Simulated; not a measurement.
CuF2:

```
CELL_PARAMETERS angstrom
-1.86640 1.86640 5.96693
1.86640 -1.86640 5.96693
1.86640 1.86640 -5.96693
ATOMIC_POSITIONS crystal
Cu 0.00000 0.00000 0.00000
F 0.00000 0.50000 0.50000
F 0.50000 0.00000 0.50000
```

The cell comes from a database or a generator and needn't be the stable form of this composition.

```yaml
Program: an electronic-structure code
Task: relaxation of cell and atoms
Functional: PBEsol
Dispersion: D4
Potentials_or_basis: built-in PAW
Cutoff: "420 eV (not typed: the program's choice for these potentials)"
k_mesh: 10 × 10 × 10
Occupations: fermi-dirac, width 0.05 eV
Spin: no spin polarisation
```

At the start: volume 27.71 Å³/atom.

Question: Where does the relaxation end?

Answer: It ends after 22 steps and the volume is 13.08 Å³/atom (-52.8 %); space group I4/mmm (No. 139, to 0.05 Å).

Step by step:
| step | energy change (eV) | largest force (eV/Å) | volume (Å³) |
| --- | --- | --- | --- |
| 1 | 0.0000 | 0.0000 | 83.14 |
| 2 | -0.0101 | 0.0000 | 81.99 |
| 3 | -0.0189 | 0.0000 | 80.05 |
| 4 | -0.0193 | 0.0000 | 79.90 |
| 5 | -0.0227 | 0.0000 | 78.63 |
| 6 | -0.0236 | 0.0000 | 78.30 |
| 7 | -0.0162 | 0.0000 | 78.30 |
| 8 | -0.0297 | 0.0000 | 74.23 |
| 9 | -0.0409 | 0.0000 | 70.23 |
| 10 | -0.0533 | 0.0000 | 66.23 |
| 11 | -0.0679 | 0.0000 | 62.27 |
| 12 | -0.0854 | 0.0000 | 58.28 |
| 13 | -0.1066 | 0.0000 | 54.31 |
| 14 | -0.1325 | 0.0000 | 50.34 |
| 15 | -0.1635 | 0.0000 | 46.38 |
| 16 | -0.1962 | 0.0000 | 42.43 |
| 17 | -0.2106 | 0.0000 | 38.51 |
| 18 | -0.2109 | 0.0000 | 39.75 |
| 19 | -0.2115 | 0.0000 | 39.25 |
| 20 | -0.1993 | 0.0000 | 39.25 |
| 21 | -0.1994 | 0.0000 | 39.24 |
| 22 | -0.1994 | 0.0000 | 39.24 |

Final structure:
```cif
data_structure
_symmetry_space_group_name_H-M 'P 1'
_symmetry_Int_Tables_number 1
_cell_length_a 3.8814
_cell_length_b 3.8814
_cell_length_c 3.8814
_cell_angle_alpha 123.076
_cell_angle_beta 123.076
_cell_angle_gamma 84.751
_cell_volume 39.24
loop_
_atom_site_label
_atom_site_type_symbol
_atom_site_fract_x
_atom_site_fract_y
_atom_site_fract_z
_atom_site_occupancy
Cu1 Cu 0.00000 0.00000 0.00000 1
F1 F 0.00000 0.50000 0.50000 1
F2 F 0.50000 0.00000 0.50000 1
```

Caveat: the volume moved by over 15 %; the plane-wave basis is chosen anew once the cell has moved, so the energies of steps on either side of that aren't comparable; the pressure holds a Pulay correction of +0.7 GPa for the finite cutoff; an odd number of electrons without spin polarisation forces a metal; a magnetic or distorted state may lie lower; the run has no spin polarisation; pairwise dispersion overbinds metals, which lowers pressure and volume; the PAW data sets come from PBE, with cores solved anew for the run's functional, which leaves a small shift of forces and pressure.

Cost: the PBEsol+D4 cell relaxation behind this (3 atoms in its input) took 3.6 min of wall time on 2 threads of Intel Xeon at 2.5 GHz (Skylake/Cascade Lake), with a peak memory of 0.48 GiB. Launch command: `dft run input.yaml --threads 2 --pin off --max-ram 5632MiB --backend cpu --events-out ev --progress --plain --runs-dir out`. The host was shared, so the time is rough. The program was a development build.
